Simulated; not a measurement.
# A crystal of composition BI3 at more than one level of theory

Plane-wave PAW calculations, scalar-relativistic unless spin-orbit coupling is named; Γ-centred meshes, relaxations with the symmetry kept. Pressure is positive in compression. No spin polarisation at the first level.

Cutoff 420 eV; k points 3×3×4 on the computed 8-atom cell (Γ-centred); Gaussian smearing, width 0.02 eV; no spin polarisation.

Structure relaxed with PBE+D3(BJ):

```yaml
crystal:
  lattice:
    - [6.97131, 0.00000, 0.00000]
    - [-3.48566, 6.03733, 0.00000]
    - [0.00000, 0.00000, 7.17301]
  atoms:
    - { symbol: B, position: [0.33333, 0.66667, 0.25000] }
    - { symbol: B, position: [0.66667, 0.33333, 0.75000] }
    - { symbol: I, position: [0.03822, 0.35331, 0.25000] }
    - { symbol: I, position: [0.68491, 0.03822, 0.75000] }
    - { symbol: I, position: [0.64669, 0.68491, 0.25000] }
    - { symbol: I, position: [0.96178, 0.64669, 0.75000] }
    - { symbol: I, position: [0.31509, 0.96178, 0.25000] }
    - { symbol: I, position: [0.35331, 0.31509, 0.75000] }
```

```tsv
level	cell	cutoff (eV)	k mesh	primitive cell	V (Å³/atom)	P (GPa; residual where relaxed)	gap on mesh (eV)
PBE+D3(BJ)	relaxed	420	3×3×4	a = 6.97 Å, b = 6.97 Å, c = 7.17 Å, α = 90.00°, β = 90.00°, γ = 120.00°	37.7	0.00	2.55
PBEsol	relaxed	420	3×3×4	a = 7.03 Å, b = 7.03 Å, c = 7.23 Å, α = 90.00°, β = 90.00°, γ = 120.00°	38.7	-0.02	2.50
```

Spin-orbit coupling is left out. An odd mesh misses points on the zone edge, so a gap read on it can be too wide.

Cost: 2 runs of about 2.2 core-minutes in all, on Intel Xeon Platinum 8259CL (Skylake/Cascade Lake) (shared hosts).